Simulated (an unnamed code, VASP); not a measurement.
# Two plane-wave programs on AlP

```
Al P
1.0
     3.88768    0.00000    0.00000
    -1.94384    3.36683    0.00000
     0.00000    0.00000    6.38072
Al P
2 2
Direct
  0.33333 0.66667 0.00004
  0.66667 0.33333 0.50004
  0.33333 0.66667 0.37496
  0.66667 0.33333 0.87496
```

Alike in both runs: task single point; functional r2SCAN; k mesh 9 × 9 × 4; occupations gaussian, width 0.02 eV; no spin polarisation.

|  | VASP | unnamed code |
| --- | --- | --- |
| version | VASP 6.6.1 | unnamed code |
| potentials or method | VASP PAW PBE potentials, release 64 (Al, P) | scalar-relativistic, plane waves, PAW |
| plane-wave cutoff (eV) | 520 | 500 |
| valence electrons in the cell | 16 | 16 |

|  | VASP | unnamed code | unnamed code less VASP |
| --- | --- | --- | --- |
| gap on the k mesh at the Fermi level (eV) | 2.35 | 2.35 | -0.005 |
| least direct gap on the mesh (eV) | 2.85 | 2.85 | -0.004 |
| pressure (GPa) | -1.6 | -1.3 | +0.30 |
| largest component of the traceless stress (GPa) | 0.08 | 0.07 | -0.004 |

With one functional, cell and mesh, what is left measures potentials, basis and numerics.

Caveats: the PAW data sets were made with another functional, which shifts forces and pressure a little (VASP); an odd mesh through Γ misses points on the zone boundary, where band edges often lie.

Time and hardware:

|  | VASP | unnamed code |
| --- | --- | --- |
| wall time | not given | 93 s |
| run on | 1 core | 1 thread |
| processor | Intel Xeon 6975P-C (Granite Rapids) | Intel Xeon Platinum 8488C (Sapphire Rapids) |
| launch command | `mpirun -np 1 vasp_std > vasp.out` | `dft run input.yaml --threads 1 --pin off --max-ram 2560MiB --backend cpu --events-out ev --progress --plain --runs-dir out` |

Each run was timed once on a shared host, so it is rough. A run may also have computed things that aren't shown. The unnamed code was a development build. These times show the scale of the cost.
